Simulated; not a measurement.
# SbAs (Stibarsen) (P1): convergence with ecutrho ratio

Aim: find how far ecutrho ratio must go before the results for SbAs (Stibarsen) settle, at PBE. This setting moves, with any that are tied to it; all else stays.

Everything below comes from runs of the program. Logs are shortened: lines on timing, memory, paths and dates and some standing lists are left out, and cuts for length are marked.

## (1) The cell of the first run

The typed cell holds 2 atoms: a = 4.295 Å, b = 4.295 Å, c = 4.295 Å, α = 55.88°, β = 55.88°, γ = 55.88°.

The cell isn't the ideal one: atoms moved at random, drawn with an rms of 0.05 Å.

## (2) With ecutrho ratio 4

input.yaml reads:

```yaml
crystal:
  lattice:
    - [2.01275, 1.1620617543, 3.6123333333]
    - [-2.01275, 1.1620617543, 3.6123333333]
    - [0.0, -2.3241235086, 3.6123333333]
  atoms:
    - { symbol: Sb, position: [0.489571, 0.498316, 0.50457] }
    - { symbol: As, position: [-0.008502, 0.009409, 0.00433] }
hamiltonian:
  xc: pbe
  pseudopotentials: { kind: nc, accuracy: standard }
kpoints:
  mp_grid: { grid: [6, 6, 6] }
scf:
  occupations: { method: methfessel_paxton, width: 0.05 }
output:
  forces: true
  stress: true
  eigenvalues: true
basis:
  ecutrho_ratio: 4
```

Potentials or basis: PseudoDojo standard (PBE files).

Launch:

```
$ dft run input.yaml --threads 2 --pin off --max-ram 5632MiB --backend cpu --events-out ev --progress --plain --runs-dir out
```

It took 32 s on 2 threads of Intel Xeon at 2.50GHz (Skylake/Cascade Lake), shared host; peak memory 0.58 GiB.

Results:

- Free energy: -5360.4876 eV
- Pressure: -1.0 GPa
- Largest force: 0.290 eV/Å
- Band gap on the k mesh: none (metal or under the smearing width)

## (3) With ecutrho ratio 5

input.yaml, as its differences from that of step 2:

```diff
@@ -20,2 +20,2 @@
 basis:
-  ecutrho_ratio: 4
+  ecutrho_ratio: 5
```

Potentials or basis: PseudoDojo standard (PBE files).

Launch:

```
$ dft run input.yaml --threads 2 --pin off --max-ram 5632MiB --backend cpu --events-out ev --progress --plain --runs-dir out
```

Run time: 32 s. Hardware: 2 threads of Intel Xeon at 2.50GHz (Skylake/Cascade Lake), shared host; peak memory 0.61 GiB.

What came out:

- Free energy: -5360.4876 eV
- Pressure: -1.0 GPa
- Largest force: 0.290 eV/Å
- Band gap on the k mesh: none (metal or under the smearing width)

## (4) With ecutrho ratio 6

input.yaml, as its differences from that of step 3:

```diff
@@ -20,2 +20,2 @@
 basis:
-  ecutrho_ratio: 5
+  ecutrho_ratio: 6
```

Launch:

```
$ dft run input.yaml --threads 2 --pin off --max-ram 5632MiB --backend cpu --events-out ev --progress --plain --runs-dir out
```

Run time: 34 s. Hardware: 2 threads of Intel Xeon at 2.50GHz (Skylake/Cascade Lake), shared host; peak memory 0.65 GiB.

Results:

- Free energy: -5360.4876 eV
- Pressure: -1.0 GPa
- Largest force: 0.290 eV/Å
- Band gap on the k mesh: none (metal or under the smearing width)

## (5) With ecutrho ratio 8

input.yaml, as its differences from that of step 4:

```diff
@@ -20,2 +20,2 @@
 basis:
-  ecutrho_ratio: 6
+  ecutrho_ratio: 8
```

Launch:

```
$ dft run input.yaml --threads 2 --pin off --max-ram 5632MiB --backend cpu --events-out ev --progress --plain --runs-dir out
```

It took 35 s on 2 threads of Intel Xeon at 2.50GHz (Skylake/Cascade Lake), shared host; peak memory 0.73 GiB.

The run converged. Its results:

```yaml
Free_energy: -5360.4876 eV
Pressure: -1.0 GPa
Largest_force: 0.290 eV/Å
Band_gap_on_the_k_mesh: none (metal or under the smearing width)
```

## (6) With ecutrho ratio 10

input.yaml, as its differences from that of step 5:

```diff
@@ -20,2 +20,2 @@
 basis:
-  ecutrho_ratio: 8
+  ecutrho_ratio: 10
```

Potentials or basis: PseudoDojo standard (PBE files).

Launch:

```
$ dft run input.yaml --threads 2 --pin off --max-ram 5632MiB --backend cpu --events-out ev --progress --plain --runs-dir out
```

It took 35 s on 2 threads of Intel Xeon at 2.50GHz (Skylake/Cascade Lake), shared host; peak memory 0.78 GiB.

The run converged. Its results:

```yaml
Free_energy: -5360.4876 eV
Pressure: -1.0 GPa
Largest_force: 0.290 eV/Å
Band_gap_on_the_k_mesh: none (metal or under the smearing width)
```

## (7) With ecutrho ratio 12

input.yaml, as its differences from that of step 6:

```diff
@@ -20,2 +20,2 @@
 basis:
-  ecutrho_ratio: 10
+  ecutrho_ratio: 12
```

Potentials or basis: PseudoDojo standard (PBE files).

Launch:

```
$ dft run input.yaml --threads 2 --pin off --max-ram 5632MiB --backend cpu --events-out ev --progress --plain --runs-dir out
```

Output:

```text
Warning: RAYON_NUM_THREADS=2 ignored (pool sized by the plan → 2); use --threads N
Engine: dft, x86_64-unknown-linux-gnu
Pseudopotentials: kind: nc
Pseudopotential: Sb, nc, valence charge 15, recommended cutoff 1088.45545 eV (normal), Sb.nc.paw (PseudoDojo's, or run here from an input of PseudoDojo's; its table is named by hamiltonian.pseudopotentials.accuracy)
Pseudopotential: As, nc, valence charge 15, recommended cutoff 1142.878222 eV (normal), As.nc.paw (PseudoDojo's, or run here from an input of PseudoDojo's; its table is named by hamiltonian.pseudopotentials.accuracy)
Functional definition: PBE
  parameter kappa = 0.804
  parameter beta = 0.06672455060314922
  exchange = pbe_x(kappa = kappa, mu = beta*pi^2/3)
  correlation = pbe_c(beta = beta)
Crystal: 2 atoms, lattice volume = 50.694 Å³
Basis set: ecut = 1142.878222 eV, 4399 PW (Γ), exchange–correlation on 180×180×180 points (8 copies of the dense FFT grid, shifted against one another)
Bands: 19, of which v1, the nominal top of the filled ones, is band 15 counted from 1 (14 counted from 0)
Symmetry: 1 space group operations
Space group: P1 (ITA 1), of the structure as read, at distance tolerance 3.7e-5 Å
k-points: 112 of 216 (time reversal used)
Non-local potential: Sb, projectors of the file, l = 0: 2, l = 1: 2, l = 2: 2, l = 3: 2
Non-local potential: As, projectors of the file, l = 0: 2, l = 1: 2, l = 2: 2
Initial density: superposition of atomic densities (chi_scale 0.1, normalization cell, long waves kept (reshape's long-wave potential 0.00 eV rms))
Initial wavefunctions: pseudopotential atomic-orbital guess
Functional: x = pbe(κ = 0.804, μ = 0.2195149727645171), c = pbe(β = 0.06672455060314922)
SCF iter   1: F=—  HF=-5360.500318 eV  |F-HF|=—  |Δ(HF+E_count)|=         —  Δρ=1.65e-2  dr2=1.25e-1  ethr=3.10e-3  ⟨swp⟩=5.9  Hψ=10667  notcnv=0
preconditioner: auto → none  [insulator: Δε(μ)=0.067 eV  Ē_g=9.197 eV  σ=0.050 eV  W_gap=0.76  n_scr=14 (ndim 8)  ℏωp=16.5 eV  f_vac=0.000  D(μ)=0.57/eV (n_scr^D=0)  ε∞_Penn≈4.2]
SCF iter   2: F=—  HF=-5360.487666 eV  |F-HF|=—  |Δ(HF+E_count)|=   1.27e-2  S|Δr|=    0.00e0  Δρ=7.42e-3  dr2=2.26e-2  ethr=4.17e-4  ⟨swp⟩=2.9  Hψ=3718  notcnv=0  defer=1
SCF iter   3: F=—  HF=-5360.488069 eV  |F-HF|=—  |Δ(HF+E_count)|=   4.03e-4  S|Δr|=    0.00e0  Δρ=3.64e-3  dr2=7.43e-3  ethr=7.53e-5  ⟨swp⟩=3.0  Hψ=3919  notcnv=0  defer=1
SCF iter   4: F=—  HF=-5360.487679 eV  |F-HF|=—  |Δ(HF+E_count)|=   3.90e-4  S|Δr|=    0.00e0  Δρ=6.83e-4  dr2=1.17e-4  ethr=2.48e-5  ⟨swp⟩=1.9  Hψ=2397  notcnv=0  defer=1
SCF iter   5: F=—  HF=-5360.487687 eV  |F-HF|=—  |Δ(HF+E_count)|=   8.12e-6  S|Δr|=    0.00e0  Δρ=6.60e-5  dr2=1.07e-6  ethr=3.91e-7  ⟨swp⟩=2.7  Hψ=3469  notcnv=0  defer=1
SCF iter   6: F=—  HF=-5360.487603 eV  |F-HF|=—  |Δ(HF+E_count)|=   8.37e-5  S|Δr|=    0.00e0  Δρ=2.61e-5  dr2=1.82e-7  ethr=3.33e-10  ⟨swp⟩=8.1  Hψ=10754  notcnv=0
SCF iter   7: F=-5360.487603 eV  HF=-5360.487603 eV  |F-HF|=1.40e-9  |Δ(HF+E_count)|=   7.75e-9  S|Δr|=    0.00e0  Δρ=9.46e-6  dr2=1.94e-8  ethr=3.33e-10  ⟨swp⟩=5.0  Hψ=8033  notcnv=0
SCF 1 converged in 7 iterations: F = -5360.487603 eV  dr2 = 1.94e-8
SCF converged after 7 iterations
Stability not checked: this state was not tested for a lower state beside it, because cold or Methfessel-Paxton smearing, or corrected tetrahedra, fill the levels in a way that the test cannot read (fill_not_monotonic; see scf.lower_state_search)
Free energy (F): -5360.487603 eV
Harris-Foulkes:  -5360.487603 eV  (|F-HF|=1.40e-9)
Internal energy: -5360.487712 eV  (E = F + TS)
E sigma→0 (E₀):  -5360.487631 eV
Entropy (-TS):   0.000109 eV (0.055 meV/atom)
Fermi energy:    10.820353 eV
--- Per-component energies (eV) ---
  E_band       = -384.494121
  E_kinetic    = 3524.893898
  E_local      = -3152.469859  (includes V_loc(G=0)·N_el)
  E_nonlocal   = -2733.597579
  E_hartree    = 1395.297238
  E_xc         = -1263.486333
  E_vxc        = -813.915840  (∫ρ·V_xc dr)
  E_ewald      = -3131.125078
  E_smearing   = 0.000109  (= −TS)
  E_closure    = 0.000000  (closes the sum)
  Σ components = -5360.487603   (vs F -5360.487603, Δ=0.00e0)
--- Forces (eV/Å), atoms counted from 1 ---
  atom   1  Sb     0.05396061    -0.04807022    -0.28047438
  atom   2  As    -0.05395531     0.04806586     0.28047855
  max |Σ_I F_I| component: 5.30e-6 eV/Å
--- Stress (GPa, compression-positive) ---
        0.340231       0.016005      -0.038758
        0.016005       0.431428       0.050585
       -0.038758       0.050585      -3.754108
  P = ⅓ Tr σ = -0.9941 GPa (-9.941 kbar)
--- Band table (eV; the first three rows and the last of 112) ---
  k-point 0: bands = ["-25.0165", "-25.0097", "-25.0092", "-24.9865", "-24.9864", "-18.5935", "-18.5902", "-18.5894", "-18.5866", "-18.5855", "-2.6734", "5.5150", "8.2392", "9.4079", "9.4164", "14.2178", "14.2389", "14.6203", "15.5334"]
  k-point 1: bands = ["-25.0164", "-25.0096", "-25.0092", "-24.9865", "-24.9861", "-18.5924", "-18.5899", "-18.5878", "-18.5872", "-18.5862", "-2.3419", "4.4530", "8.4663", "9.4123", "9.6175", "13.0056", "13.0785", "13.4616", "16.1564"]
  k-point 2: bands = ["-25.0160", "-25.0095", "-25.0090", "-24.9863", "-24.9854", "-18.5925", "-18.5896", "-18.5892", "-18.5861", "-18.5825", "-1.3808", "2.4331", "8.8284", "9.5595", "10.0335", "11.2092", "11.4927", "11.9679", "17.0267"]
  k-point 111: bands = ["-25.0162", "-25.0089", "-25.0085", "-24.9863", "-24.9862", "-18.5914", "-18.5913", "-18.5907", "-18.5848", "-18.5845", "-0.5747", "0.4831", "10.1740", "10.2075", "11.0191", "11.0556", "11.1260", "11.9511", "19.2671"]
```

Run time: 36 s. Hardware: 2 threads of Intel Xeon at 2.50GHz (Skylake/Cascade Lake), shared host; peak memory 0.98 GiB.

What came out:

```yaml
Free_energy: -5360.4876 eV
Pressure: -1.0 GPa
Largest_force: 0.290 eV/Å
Band_gap_on_the_k_mesh: none (metal or under the smearing width)
```

## (8) Result

```tsv
ecutrho ratio	energy less the tightest run, at zero smearing (meV/atom)	SCF cycles	CPU time (s)	peak memory (GiB)
4	0.00	7	62	0.58
5	0.00	7	63	0.61
6	0.00	7	65	0.65
8	0.00	7	67	0.73
10	0.00	7	67	0.78
12	0.00	7	70	0.98
```

Against the tightest run, the energy stays within 1 meV/atom from 4 on. The tightest run that finished is the yardstick and may itself not be fully converged.
